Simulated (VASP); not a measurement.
# AlAs (F-43m) in VASP: further runs, part 3 of 3

VASP 6.6.1. The steps go on from the part before.

### Step 5. Dielectric tensor, PBE

The input, INCAR:

```
SYSTEM = AlAs
  ALGO = Normal
  EDIFF = 1E-8
  ENCUT = 500
  GGA = PE
  ISIF = 2
  ISMEAR = 0
  LASPH = .TRUE.
  LCHARG = .FALSE.
  LEPSILON = .TRUE.
  LREAL = .FALSE.
  LWAVE = .FALSE.
  NELM = 100
  PREC = Accurate
  SIGMA = 0.01
```

The input, KPOINTS:

```
k-points
0
G
  7 7 7
  0 0 0
```

The input, POSCAR:

```
AlAs
1.0
    0.0000000000      2.8304000000      2.8304000000
    2.8304000000      0.0000000000      2.8304000000
    2.8304000000      2.8304000000      0.0000000000
As Al
1 1
Direct
    0.7500000000      0.7500000000      0.7500000000
    0.0000000000      0.0000000000      0.0000000000
```

Potentials or basis: VASP PAW PBE potentials, release 64 (As, Al).

Command:

```sh
$ cat potpaw_PBE.64/As/POTCAR potpaw_PBE.64/Al/POTCAR > POTCAR
$ mpirun -np 1 vasp_std > vasp.out
```

OUTCAR:

```text
SYSTEM = AlAs
   EDIFF = 1E-8
   ENCUT = 500
   GGA = PE
   ISIF = 2
   ISMEAR = 0
   LASPH = .TRUE.
   LEPSILON = .TRUE.
   LREAL = .FALSE.
   NELM = 100
   PREC = Accurate

 Found     20 irreducible k-points:

 Following reciprocal coordinates:
            Coordinates               Weight
  0.000000  0.000000  0.000000      1.000000
  0.142857  0.000000  0.000000      8.000000
  0.285714  0.000000  0.000000      8.000000
  0.428571  0.000000  0.000000      8.000000
  0.142857  0.142857  0.000000      6.000000
  0.285714  0.142857  0.000000     24.000000
   k-points           NKPTS =     20   k-points in BZ     NKDIM =     20   number of bands    NBANDS=      8
   number of dos      NEDOS =    301   number of ions     NIONS =      2
   total plane-waves  NPLWV =  27000
[... 204 lines left out ...]
    -0.00010  0.67354  0.00000
     0.67354 -0.00010  0.00000
     0.00000  0.00000 -0.00031

 MACROSCOPIC STATIC DIELECTRIC TENSOR (including local field effects in DFT)
 ------------------------------------------------------
          10.180547    -0.000000    -0.000000
          -0.000000    10.180547     0.000000
          -0.000000     0.000000    10.180547
 ------------------------------------------------------

 PIEZOELECTRIC TENSOR (including local field effects)  for field in x, y, z        (e  Angst)
          XX          YY          ZZ          XY          YZ          ZX
  --------------------------------------------------------------------------------
  x    -0.00000    -0.00000    -0.00000     0.00000     1.91316     0.00000
  y    -0.00000     0.00000     0.00000     0.00000     0.00000     1.91316
  z    -0.00000    -0.00000     0.00000     1.91316     0.00000     0.00000

 PIEZOELECTRIC TENSOR (including local field effects)  for field in x, y, z        (C/m^2)
          XX          YY          ZZ          XY          YZ          ZX
  --------------------------------------------------------------------------------
  x    -0.00000    -0.00000    -0.00000     0.00000     0.67591     0.00000
  y    -0.00000     0.00000     0.00000     0.00000     0.00000     0.67591
  z    -0.00000    -0.00000     0.00000     0.67591     0.00000     0.00000

 BORN EFFECTIVE CHARGES (including local field effects) (in |e|, cummulative output)
 ---------------------------------------------------------------------------------
 ion    1
    1    -2.17447    -0.00000     0.00000
    2     0.00000    -2.17447    -0.00000
    3    -0.00000     0.00000    -2.17447
 ion    2
    1     2.17447     0.00000     0.00000
    2     0.00000     2.17447     0.00000
    3     0.00000    -0.00000     2.17447
```

stdout:

```text
POSCAR found type information on POSCAR AsAl
 POSCAR found :  2 types and       2 ions
 scaLAPACK will be used
 LDA part: xc-table for (Slater+PW92), standard interpolation
 POSCAR, INCAR and KPOINTS ok, starting setup
 FFT: planning ... GRIDC
 FFT: planning ... GRID_SOFT
 FFT: planning ... GRID
 WAVECAR not read
 entering main loop
 Linear response reoptimize wavefunctions to high precision
 Linear response G [H, r] |phi>, progress :
  Direction:   1
 Linear response G [H, r] |phi>, progress :
  Direction:   2
 Linear response G [H, r] |phi>, progress :
  Direction:   3
 Linear response to external field (no local field effect), progress :
  Direction:   1
 dielectric tensor                  component  1 :    12.953     6.674     1.429
 Linear response to external field (no local field effect), progress :
  Direction:   2
 dielectric tensor                  component  2 :     6.674    13.166    -1.576
 Linear response to external field (no local field effect), progress :
  Direction:   3
 dielectric tensor                  component  3 :     1.431    -1.577     6.086
 Linear response to external field, progress :
  Direction:   1
 dielectric tensor                  component  1 :    10.181     3.230     1.437
 Linear response to external field, progress :
  Direction:   2
 dielectric tensor                  component  2 :     3.194    10.181     1.281
 Linear response to external field, progress :
  Direction:   3
 dielectric tensor                  component  3 :     2.405     2.262    10.181
 Born effective charges drift removed
```

The run converged, but some of its settings lie outside the range that counts as converged, so its numbers aren't taken as properties of the crystal.

What came out:

```yaml
Band_gap_on_the_k_mesh: 1.54 eV, indirect (least direct gap 2.06 eV)
Electronic_dielectric_tensor_diagonal: 10.18
Born_charges_mean_of_the_diagonal: As -2.17; Al +2.17 e
```

Caveat: an odd mesh through Γ misses points on the zone boundary, where band edges often lie.

### Step 6. Dielectric tensor, PBE

Edit INCAR of step 5 so:

```diff
@@ -3,3 +3,3 @@
   EDIFF = 1E-8
-  ENCUT = 500
+  ENCUT = 400
   GGA = PE
```

The input, KPOINTS:

```
k-points
0
G
  8 8 8
  0 0 0
```

POSCAR is that of step 5.

Potentials or basis: VASP PAW PBE potentials, release 64 (As, Al).

Command:

```sh
$ cat potpaw_PBE.64/As/POTCAR potpaw_PBE.64/Al/POTCAR > POTCAR
$ mpirun -np 1 vasp_std > vasp.out
```

OUTCAR:

```text
SYSTEM = AlAs
   EDIFF = 1E-8
   ENCUT = 400
   GGA = PE
   ISIF = 2
   ISMEAR = 0
   LASPH = .TRUE.
   LEPSILON = .TRUE.
   LREAL = .FALSE.
   NELM = 100
   PREC = Accurate

 Found     29 irreducible k-points:

 Following reciprocal coordinates:
            Coordinates               Weight
  0.000000  0.000000  0.000000      1.000000
  0.125000  0.000000  0.000000      8.000000
  0.250000  0.000000  0.000000      8.000000
  0.375000  0.000000  0.000000      8.000000
  0.500000  0.000000  0.000000      4.000000
  0.125000  0.125000  0.000000      6.000000
   k-points           NKPTS =     29   k-points in BZ     NKDIM =     29   number of bands    NBANDS=      8
   number of dos      NEDOS =    301   number of ions     NIONS =      2
   total plane-waves  NPLWV =  21952
[... 204 lines left out ...]
    -0.00019  0.66666  0.00000
     0.66666 -0.00019  0.00000
     0.00000  0.00000 -0.00017

 MACROSCOPIC STATIC DIELECTRIC TENSOR (including local field effects in DFT)
 ------------------------------------------------------
           9.777191    -0.000000    -0.000000
           0.000000     9.777191     0.000000
          -0.000000     0.000000     9.777191
 ------------------------------------------------------

 PIEZOELECTRIC TENSOR (including local field effects)  for field in x, y, z        (e  Angst)
          XX          YY          ZZ          XY          YZ          ZX
  --------------------------------------------------------------------------------
  x     0.00000    -0.00000    -0.00000     0.00000     1.89178    -0.00000
  y     0.00000     0.00000     0.00000    -0.00000     0.00000     1.89178
  z     0.00000     0.00000     0.00000     1.89178     0.00000    -0.00000

 PIEZOELECTRIC TENSOR (including local field effects)  for field in x, y, z        (C/m^2)
          XX          YY          ZZ          XY          YZ          ZX
  --------------------------------------------------------------------------------
  x     0.00000    -0.00000    -0.00000     0.00000     0.66836    -0.00000
  y     0.00000     0.00000     0.00000    -0.00000     0.00000     0.66836
  z     0.00000     0.00000     0.00000     0.66836     0.00000    -0.00000

 BORN EFFECTIVE CHARGES (including local field effects) (in |e|, cummulative output)
 ---------------------------------------------------------------------------------
 ion    1
    1    -2.14643     0.00000     0.00000
    2    -0.00000    -2.14643     0.00000
    3    -0.00000    -0.00000    -2.14643
 ion    2
    1     2.14643    -0.00000    -0.00000
    2     0.00000     2.14643    -0.00000
    3     0.00000     0.00000     2.14643
```

OSZICAR:

```text
N       E                     dE             d eps       ncg     rms          rms(c)
DAV:   1     0.102751630587E+02    0.10275E+02   -0.26737E+03   480   0.591E+02
DAV:   2    -0.913474643672E+01   -0.19410E+02   -0.18669E+02   624   0.793E+01
DAV:   3    -0.959361237953E+01   -0.45887E+00   -0.45887E+00   576   0.164E+01
DAV:   4    -0.959562273612E+01   -0.20104E-02   -0.20104E-02   776   0.119E+00
[... 12 lines left out ...]
RMM:   8    -0.121391701397E+01   -0.91258E-04   -0.10632E-06  2644   0.486E-03    0.504E-04
RMM:   9    -0.121390873697E+01    0.82770E-05    0.53736E-08  2586   0.187E-03    0.147E-04
RMM:  10    -0.121390819005E+01    0.54692E-06    0.44944E-07  2595   0.510E-04    0.577E-05
RMM:  11    -0.121390632193E+01    0.18681E-05    0.21288E-07  2216   0.107E-04    0.131E-05
RMM:  12    -0.121390682165E+01   -0.49972E-06   -0.29269E-09  1215   0.458E-05    0.215E-06
```

These settings aren't checked as converged: the numbers below hold their error.

What came out:

```
Band gap on the k mesh                  : 1.43 eV, indirect (least direct gap 2.06 eV)
Electronic dielectric tensor (diagonal) : 9.78
Born charges (mean of the diagonal)     : As -2.15; Al +2.15 e
```
